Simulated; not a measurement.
# One structure, 3 elements: SnO2, SnS2, SnSe2

Plane-wave DFT with scalar-relativistic PAW potentials, cutoff 420 eV, Γ-centred meshes chosen by cell and gap, Gaussian smearing with energies taken to zero width. Every cell was relaxed (cell and atoms) in a run of its own, within the symmetry of its start. Functional: PBEsol.

All members share space group P-3m1 and the same sites; only the element on one set of sites changes (O, S, Se). Members needn't be the stable form of their composition. Energies over the elements, where given, are against the elements' standard states in the same functional (H₂, N₂, O₂ and halogens uncorrected, Hg as a solid). The first member:

Space group P-3m1 (No. 164). a = 3.194 Å, b = 3.194 Å, c = 4.964 Å, α = 90.00°, β = 90.00°, γ = 120.00°
| atom | site | symmetry | x | y | z |
| --- | --- | --- | --- | --- | --- |
| Sn | 1a | -3m. | 0.0000 | 0.0000 | 0.0000 |
| O | 2d | 3m. | 0.6667 | 0.3333 | 0.7976 |

```tsv
compound	V (Å³/atom)	a (Å)	c (Å)	gap on mesh (eV)	energy over elements (eV/atom)
SnO2	14.62	3.194	4.964	2.25	-1.550
SnSe2	25.89	3.817	6.155	0.60	-0.342
```

**Question.** Predict the member with S.

**Answer.** V (Å³/atom) 23.40, a (Å) 3.651, c (Å) 6.083, gap on mesh (eV) 1.44, energy over elements (eV/atom) -0.423. Interpolating linearly in period between O and Se would give 20.25 Å³/atom (13.5 % too small) and a gap of 1.42 eV, with -0.946 eV/atom over the elements. Over the whole series the volume grows at each step down the group; the gap narrows; binding against the elements weakens. Less electronegative, larger anions gain less from charge transfer and lattice energy, in line with the weaker binding.

An odd mesh misses points on the zone edge, so a gap read on it can be too wide. Each cell of SnO2, SnS2, SnSe2 holds layers, and where no dispersion correction was added their binding is poorly described.

Run times: 7 timed runs behind this (inputs of 2 to 32 atoms) needed 4.3 to 85 s of wall time each (median 24 s), on 1 to 8 threads of Arm Neoverse V2 or Intel Xeon at 2.5 GHz (Skylake/Cascade Lake), where recorded. Launch command of the longest: `dft run input.yaml --threads 1 --pin off --max-ram 2560MiB --backend cpu --events-out ev --progress --plain --runs-dir out`. Some hosts were shared, and the program was a development build.
